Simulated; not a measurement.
Structure: CsBH4 (F-43m) from a database of computed structures, at its r2SCAN minimum. It is cubic, F-43m (No. 216); conventional cell a = 7.335 Å, 16.44 Å³ an atom. Cs is surrounded by 12 H at 3.12 Å and 6 B at 3.67 Å; B is surrounded by 4 H at 1.23 Å and 6 Cs at 3.67 Å; H is surrounded by 1 B at 1.23 Å and 3 Cs at 3.12 Å.

```cif
data_structure
_symmetry_space_group_name_H-M 'F-43m'
_symmetry_Int_Tables_number 216
_cell_length_a 7.3350
_cell_length_b 7.3350
_cell_length_c 7.3350
_cell_angle_alpha 90.000
_cell_angle_beta 90.000
_cell_angle_gamma 90.000
_cell_volume 394.64
loop_
_atom_site_label
_atom_site_type_symbol
_atom_site_symmetry_multiplicity
_atom_site_Wyckoff_symbol
_atom_site_fract_x
_atom_site_fract_y
_atom_site_fract_z
_atom_site_occupancy
Cs1 Cs 4 a 0.00000 0.00000 0.00000 1
B1 B 4 b 0.50000 0.00000 0.00000 1
H1 H 16 e 0.09652 0.40348 0.09652 1
```

The questions ask for values computed with an electronic-structure code on this geometry. No spin polarisation and no zero-point or thermal motion.

Given (6×6×6 mesh): With r2SCAN the valence top lies at W and the conduction bottom at X, 6.099 eV higher; the smallest vertical gap, at X, is 6.102 eV. Least and direct gap differ so little that the kind isn't settled.

Q: How does the gap change from r2SCAN to r2SCANh (4×4×4)?

A: r2SCANh gives an indirect gap of 6.801 eV, from W to X; the least direct gap is 6.805 eV at X. Least and direct gap differ so little that the kind isn't settled. The gap differs by +0.70 eV from r2SCAN's.

Q: Estimate the gap with HSE06 on 4×4×4.

A: The HSE06 gap is indirect, 6.908 eV (W to X), below the direct gap of 6.913 eV at X. Least and direct gap differ so little that the kind isn't settled. The gap differs by +0.81 eV from r2SCAN's.

Q: Order these levels by the gap that they give, smallest first.
A. r2SCANh
B. DDH-PBE0
C. PBE
D. r2SCAN
E. HSE06
F. LDA
G. PBE0

A: F (5.30 eV), C (5.70 eV), D (6.10 eV), A (6.80 eV), E (6.91 eV), G (7.66 eV), B (9.11 eV).

Q: Roughly how does the cost of the PBE0 run (4×4×4) compare with r2SCAN's (6×6×6)?

A: About 10 times as much (100 core-seconds against 10 core-seconds, on 4 threads of Arm Neoverse V1 (shared host)).

Q: What are ε∞ and the Born charges with PBE?

A: The clamped-ion dielectric constant comes out as 2.32 in all directions. Born charges, averaged over directions: Cs +1.24, B +0.21, H -0.36 e.

Spin-orbit coupling is left out.

The meshes of the hybrids are coarse, so their gaps aren't converged to the digits shown.
